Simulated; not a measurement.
Au and a variant

Base: an entry of the Crystallography Open Database (COD), whose atoms a relaxation with PBE at fixed cell left in place.

```
Au
1.0
     2.90000    0.00000    0.00000
    -1.45000    2.51147    0.00000
     0.00000    0.00000    4.88000
Au
2
Direct
  0.33333 0.66667 0.75000
  0.66667 0.33333 0.25000
```

Atoms are numbered from 1 in the order listed; like atoms form one site, named after its first atom.

Level of theory: DFT, PBE, plane waves and PAW, scalar-relativistic, 420 eV cutoff, Γ-centred 18×18×10 k-points, Fermi–Dirac smearing 0.05 eV.

Problem. Variant: z compressed by 1 %, ions relaxed. What happens to the gradients (10²¹ V/m²)?

Solution. 

| site | atoms | V_zz base | η base | V_zz variant | η variant |
| --- | --- | --- | --- | --- | --- |
| Au | 1, 2 | 1.14 | 0.00 | 0.96 | 0.00 |

The largest change of V_zz is on Au, from 1.14 to 0.96.

With no gap above 0.1 eV, as in a metal, the gradients can converge slowly in k. Spin–orbit coupling is left out, which by the program's warning shifts gradients at and beside heavy atoms such as Au by some per cent, and by up to a factor of two.

Timing: two timed runs behind this (inputs of 2 atoms) took 12 s of wall time each, on one thread of Arm Neoverse V1. Launch command: `dft run input.yaml --threads 1 --pin off --max-ram 3072MiB --backend cpu --events-out ev --progress --plain --runs-dir out`. The hosts were shared with other jobs. The program was a development build.
